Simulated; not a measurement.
Trial inputs on BW$_{2}$

The reference input for the program (plane-wave DFT with PAW):

```yaml
crystal:
  lattice:
    - [-2.784, 2.784, 2.372]
    - [2.784, -2.784, 2.372]
    - [2.784, 2.784, -2.372]
  atoms:
    - { symbol: B, position: [0.25, 0.25, 0.0] }
    - { symbol: B, position: [0.75, 0.75, 0.0] }
    - { symbol: W, position: [0.6692, 0.1692, 0.8384] }
    - { symbol: W, position: [0.1692, 0.3308, 0.5] }
    - { symbol: W, position: [0.3308, 0.8308, 0.1616] }
    - { symbol: W, position: [0.8308, 0.6692, 0.5] }
basis:
  ecutwfc: 420
kpoints:
  mp_grid: { grid: [4, 4, 4] }
hamiltonian:
  xc: pbe
scf:
  occupations: { method: gaussian, width: 0.1 }
output:
  forces: true
  stress: true
  eigenvalues: true
```

Command:

```bash
dft run input.yaml --threads 1 --pin off --max-ram 1331MiB --backend cpu --events-out ev --progress --plain --runs-dir out
```

The run converges in 6 SCF iterations on 13 irreducible k-points: pressure 4.63 GPa, largest force 0.281 eV/Å, no gap.

The inputs are trials, many of them unsound on purpose. Their numbers show the effect of the settings and aren't properties of the material. Each trial's input is given as a difference from the reference's; energies are extrapolated to zero smearing where there is one, and pressure is positive in compression.

Question: Trial 1 (atoms moved):

```diff
 crystal:
   atoms:
-    - { symbol: B, position: [0.25, 0.25, 0.0] }
-    - { symbol: B, position: [0.75, 0.75, 0.0] }
-    - { symbol: W, position: [0.6692, 0.1692, 0.8384] }
-    - { symbol: W, position: [0.1692, 0.3308, 0.5] }
-    - { symbol: W, position: [0.3308, 0.8308, 0.1616] }
-    - { symbol: W, position: [0.8308, 0.6692, 0.5] }
+    - { symbol: B, position: [0.2370467393, 0.2944070589, -0.0106462138] }
+    - { symbol: B, position: [0.7531139783, 0.7416172302, -0.0003249556] }
+    - { symbol: W, position: [0.6525617291, 0.1171272137, 0.8265424749] }
+    - { symbol: W, position: [0.2486545506, 0.3315056273, 0.5342603821] }
+    - { symbol: W, position: [0.2632543808, 0.7439031854, 0.0878213093] }
+    - { symbol: W, position: [0.744436072, 0.6440821373, 0.4884269737] }
 basis:
-  ecutwfc: 420
+  ecutwfc: 86.0
 kpoints:
-  mp_grid: { grid: [4, 4, 4] }
+  mp_grid: { grid: [2, 2, 2] }
 hamiltonian:
+  dispersion: d3bj
 scf:
+  lower_state_search: "off"
+  n_extra_bands: 2
+  max_iter: 20
```

How does this run end?

Answer: The run converges in 10 SCF iterations on 8 irreducible k-points: pressure 12.56 GPa (unreliable at so low a cutoff), largest force 8.584 eV/Å (unreliable too), no gap. It warns that the cutoff lies under the recommended one, 420 eV for these potentials.

Question: Trial 2:

```diff
 scf:
-  occupations: { method: gaussian, width: 0.1 }
+  occupations: { method: methfessel_paxton }
+  convergence: { dr2_threshold: "1e-6 eV" }
```

What does the program give?

Answer: The run converges in 5 SCF iterations on 13 irreducible k-points: energy 0.19 meV per atom above the reference, pressure 4.64 GPa, largest force 0.291 eV/Å, no gap. It warns that the SCF threshold is loose for the forces; that the SCF threshold is loose for the stress.

Question: Trial 3 (volume scaled):

```diff
 crystal:
   lattice:
-    - [-2.784, 2.784, 2.372]
-    - [2.784, -2.784, 2.372]
-    - [2.784, 2.784, -2.372]
+    - [-2.5010088766, 2.5010088766, 2.1308883101]
+    - [2.5010088766, -2.5010088766, 2.1308883101]
+    - [2.5010088766, 2.5010088766, -2.1308883101]
 basis:
-  ecutwfc: 420
+  ecutwfc: 690
 kpoints:
-  mp_grid: { grid: [4, 4, 4] }
+  mp_grid: { kspacing: 1.3 }
 hamiltonian:
+  hubbard: { sites: [{ species: W, l: d, u_eff: 4.4 }] }
 scf:
+  convergence: { dr2_threshold: "1e-11 eV" }
 output:
+  efg: {}
```

What does the program give?

Answer: The run converges in 12 SCF iterations on 4 irreducible k-points: pressure 225 GPa, largest force 1.040 eV/Å, no gap. It warns that the count of filled bands differs between k-points; that field gradients leave spin–orbit coupling out. Under a U the state reached may not be the lowest.

Question: Trial 4:

```diff
 basis:
-  ecutwfc: 420
+  ecutwfc: 60
 hamiltonian:
+  dispersion: d4
+  pseudopotentials: { kind: nc }
 scf:
+  n_extra_bands: 0
+  max_iter: 78
+relax:
+  adjacent_minimum: "off"
+  f_tol: 0.03
+  max_steps: 5
+  cell: { fix: [volume] }
```

How does this run end?

Answer: The program refuses the input:

```text
Error: inconsistent input (scf.n_extra_bands, scf.occupations.method): n_bands = 31 leaves no empty band above the 31 bands per channel that the deck's 62 electrons occupy, and the occupations search for the Fermi level (a smearing at a finite width, or tetrahedra): a level found among occupied bands alone can fill a metal as an insulator …
```

Next try, with these keys changed back:

```diff
 scf:
-  n_extra_bands: 0
```

It warns that the cutoff lies under the recommended one, 1116 eV for these potentials. The run stops unconverged after 42 SCF iterations:

```text
Error: variable-cell relaxation did not converge after 5 steps: max|allowed force component| = 6.11e-1 eV/Å (threshold 3.0e-2), largest principal stress residual = 1.15e1 GPa on the free part of the cell (threshold 5.0e-2). Raise `relax.max_steps` over both its present limit and 5 …
```

Next try, with these keys changed back:

```diff
-relax:
-  adjacent_minimum: "off"
-  f_tol: 0.03
-  max_steps: 5
-  cell: { fix: [volume] }
```

The run converges in 10 SCF iterations on 13 irreducible k-points: pressure -2232 GPa (unreliable at so low a cutoff), largest force 0.070 eV/Å (unreliable too), no gap. It warns that the cutoff lies under the recommended one, 1116 eV for these potentials.

Question: Trial 5:

```diff
 scf:
-  occupations: { method: gaussian, width: 0.1 }
+  occupations: { method: fermi_dirac, width: "0.01 Ry" }
```

How does this run end?

Answer: The run converges in 6 SCF iterations on 13 irreducible k-points: energy 1.76 meV per atom below the reference, pressure 4.78 GPa, largest force 0.255 eV/Å, no gap.

Timing: 7 of the runs behind this (inputs of 6 atoms; 1 unconverged or failed) lasted 0.85 to 4.5 s of wall time each (median 2.6 s), on one thread (processor not recorded). Among them: PBE+D3(BJ) single point, 0.85 s; PBE+D4 single point, 0.93 s; PBE single point (3 runs), 2.4 to 2.8 s each; PBE+U single point, 4.4 s. The times give a sense of scale, and aren't a controlled comparison. The program was a development build.
